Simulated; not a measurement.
All numbers below come from an electronic-structure code, DFT PBE, scalar-relativistic, plane waves, PAW. All cells share a 420 eV cutoff and Γ-centred k meshes spaced at most about 0.3 Å⁻¹ (about 0.25 or finer for metals, 2π included). No spin polarisation.

All energies are static (0 K, no zero-point motion).

Question: Order these relaxed structures of Ti5Ge3 by energy, lowest first, with the energy over the lowest of them.
A.

```
CELL_PARAMETERS angstrom
-3.34195 3.34195 5.80723
3.34195 -3.34195 5.80723
3.34195 3.34195 -5.80723
ATOMIC_POSITIONS crystal
Ti 0.50000 0.50000 0.00000
Ti 0.00000 0.00000 0.00000
Ti 0.00563 0.18637 0.50000
Ti 0.18637 0.68637 0.18074
Ti 0.99437 0.81363 0.50000
Ti 0.81363 0.31363 0.81926
Ti 0.50563 0.00563 0.81926
Ti 0.31363 0.49437 0.50000
Ti 0.68637 0.50563 0.50000
Ti 0.49437 0.99437 0.18074
Ge 0.86136 0.36136 0.22271
Ge 0.13864 0.63864 0.77729
Ge 0.36136 0.13864 0.50000
Ge 0.63864 0.86136 0.50000
Ge 0.75000 0.75000 0.00000
Ge 0.25000 0.25000 0.00000
```

B.

```
CELL_PARAMETERS angstrom
7.58341 0.00000 0.00000
-3.79170 6.56743 0.00000
0.00000 0.00000 5.21758
ATOMIC_POSITIONS crystal
Ti 0.33333 0.66667 0.00000
Ti 0.66667 0.33333 0.50000
Ti 0.66667 0.33333 0.00000
Ti 0.33333 0.66667 0.50000
Ti 0.25055 0.00000 0.25000
Ti 0.25055 0.25055 0.75000
Ti 0.00000 0.25055 0.25000
Ti 0.74945 0.00000 0.75000
Ti 0.74945 0.74945 0.25000
Ti 0.00000 0.74945 0.75000
Ge 0.61051 0.00000 0.25000
Ge 0.61051 0.61051 0.75000
Ge 0.00000 0.61051 0.25000
Ge 0.38949 0.00000 0.75000
Ge 0.38949 0.38949 0.25000
Ge 0.00000 0.38949 0.75000
```

Answer: B (0 meV/atom), A (69 meV/atom). Forms: B P6_3/mcm; A I4/mcm. Counting Ge atoms around Ti (those within 1.25 times the shortest such distance or 1.15 times the sum of covalent radii; a plus sign parts nearer from farther groups; a slash parts the counts of unlike sites): B has Ti 5/6; A has Ti 5/4+2. A holds Ge–Ge pairs (shortest 2.62 Å); in B the shortest Ge–Ge distance is 3.10 Å. Origin: A, invented; B, reached from a cell as deposited in COD, among other starts.

Cells relaxed within their symmetry can be saddle points. Some candidate types were left out of the draw beforehand, so a known form may be missing.
